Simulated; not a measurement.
Predict the output of the script below (unnamed code through its Python package).

The script, `eos.py`:
```python
"""Equation of state of ZrRh."""

import dft as az
import numpy as np
from scipy.optimize import curve_fit

vectors0 = np.array([
    [3.255, 0.0, 0.0],
    [0.0, 3.255, 0.0],
    [0.0, 0.0, 3.255],
])
sites = [
    ("Zr", [0.5, 0.5, 0.5]),
    ("Rh", [0.0, 0.0, 0.0]),
]


def crystal_on(cell):
    crystal = az.Crystal(lattice=az.Lattice.of(cell))
    for symbol, position in sites:
        crystal = crystal.atom(symbol, position)
    return crystal

def vinet(v, e0, v0, b0, b1):
    eta = (v / v0) ** (1 / 3)
    return e0 + 2 * b0 * v0 / (b1 - 1) ** 2 * (2 - (5 + 3 * b1 * (eta - 1) - 3 * eta) * np.exp(-1.5 * (b1 - 1) * (eta - 1)))

# uniform scaling of the cell
volumes, energies, pressures = [], [], []
for scale in np.linspace(0.94, 1.06, 7):
    cell = vectors0 * scale ** (1 / 3)
    calc = (
        crystal_on(cell).calculation()
        .functional("PBEsol")
        .occupations("Fermi-Dirac", width=0.05)
        .pseudopotentials("paw")
        .basis(500)
        .kpoints(7, 7, 7)
        .stress()
    )
    data = calc.run(threads=1).report
    volumes.append(abs(np.linalg.det(cell)) / len(sites))
    energies.append(data["free_energy_ev"] / len(sites))
    pressures.append(np.trace(data["stress_gpa"]) / 3)
    print(f"V = {volumes[-1]:8.4f} A^3/atom  F = {energies[-1]:.5f} eV/atom  P = {pressures[-1]:8.3f} GPa")

guess = (min(energies), volumes[int(np.argmin(energies))], 0.5, 4.5)
(e0, v0, b0, b1), _ = curve_fit(vinet, np.array(volumes), np.array(energies), p0=guess, maxfev=20000)
print(f"Vinet fit: V0 = {v0:.4f} A^3/atom, B0 = {160.21766 * b0:.1f} GPa, B1 = {b1:.2f}")
print("largest residual", round(1000 * float(np.abs(vinet(np.array(volumes), e0, v0, b0, b1) - energies).max()), 3), "meV/atom")
```

```console
$ python eos.py
V =  16.2088 A^3/atom  F = -5234.38811 eV/atom  P =   12.318 GPa
V =  16.5537 A^3/atom  F = -5234.40966 eV/atom  P =    7.784 GPa
V =  16.8985 A^3/atom  F = -5234.42193 eV/atom  P =    3.685 GPa
V =  17.2434 A^3/atom  F = -5234.42580 eV/atom  P =   -0.032 GPa
V =  17.5883 A^3/atom  F = -5234.42204 eV/atom  P =   -3.408 GPa
V =  17.9331 A^3/atom  F = -5234.41135 eV/atom  P =   -6.472 GPa
V =  18.2780 A^3/atom  F = -5234.39438 eV/atom  P =   -9.247 GPa
Vinet fit: V0 = 17.2402 A^3/atom, B0 = 177.2 GPa, B1 = 3.86
largest residual 0.002 meV/atom
```

A third-order Birch-Murnaghan fit through the 7 points (the script's own form differs a little) has its minimum at 17.24 Å³ an atom, 0.0 % below the typed cell, with a bulk modulus of 177 GPa and dB/dP = 3.9. From that minimum the energy rises by 37.7 meV an atom on the compressed side and 31.4 meV on the expanded side.

Notes:
- Absolute energies stand on the zero of these potentials, so only differences at equal settings mean something.
- The mesh is modest for a metal, so energies can be off by several to tens of meV an atom and pressures by half a GPa or more; differences at equal mesh fare better.
- Pressure is positive in compression.
- The starting cell is as deposited in a crystallographic database; the results hold for this polymorph, which needn't be the stable one.

(Lines on the test bed's own set-up are left out of the output.)

Timing: 8 timed runs behind this (inputs of 2 atoms) needed 0.38 to 4.3 s of wall time each (median 0.42 s), on one thread (processor not recorded). The program was a development build.
